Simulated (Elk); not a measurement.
An Elk run on InBi with settings drawn from a wide range, so not all are converged; totals and levels move with the basis, and no second program has checked them. These are results of Elk 11.2.3 with local patches, DFT, LDA (Perdew-Zunger), all-electron APW+lo, Dirac cores, scalar-relativistic bands with second-variational spin-orbit coupling, not measurements. Elk's input is in atomic units.

Command: `OMP_NUM_THREADS=1 elk`

```
tasks
  0
  110
  115
  10
  21

xctype
  2

rgkmax
  6.5

gmaxvr
  14

lmaxapw
  12

lmaxo
  5

lmaxi
  2

nrmtscf
  2.5

nempty
  6

epspot
  1e-05

epsengy
  1e-05

maxscl
  100

swidth
  0.0005

stype
  3

lradstp
  4

mixtype
  1

hmaxvr
  6

tforce
  .true.

lorbcnd
  .true.

spinorb
  .true.

sppath
  './'

avec
  0.00000000000 6.43630608298 6.43630608298
  6.43630608298 0.00000000000 6.43630608298
  6.43630608298 6.43630608298 0.00000000000

atoms
  2
  'In.in'
  1
  0.000000000000 0.000000000000 0.000000000000   0.000 0.000 0.000
  'Bi.in'
  1
  0.750000000000 0.750000000000 0.750000000000   0.000 0.000 0.000

ngridk
  6 6 6

wplot
  120 100 1
  -0.55 0.3

plot1d
  8 30
  0.0000000000 0.0000000000 0.0000000000
  -0.5000000000 -0.5000000000 0.0000000000
  -0.3750000000 -0.3750000000 0.2500000000
  -0.3750000000 0.0000000000 0.3750000000
  0.0000000000 0.0000000000 0.0000000000
  -0.0000000000 -0.0000000000 0.5000000000
  -0.5000000000 -0.2500000000 0.2500000000
  -0.5000000000 -0.5000000000 0.0000000000
```

Muffin-tin radii in the species files: In 1.97, Bi 2.12 bohr.

Structure from Materials Project entry mp-1001833 (possibly hypothetical), not relaxed further. The listed cell was then made from it by scaling, straining or moving an atom.

Question: What does the run give?

Answer: It refused before any iteration.
```
Error(init0): requested spin-polarised run with spin-unpolarised
 exchange-correlation functional
```

Run time: the Elk run behind this (2 atoms in its input) lasted 0.01 s of wall time on one thread (processor not recorded).
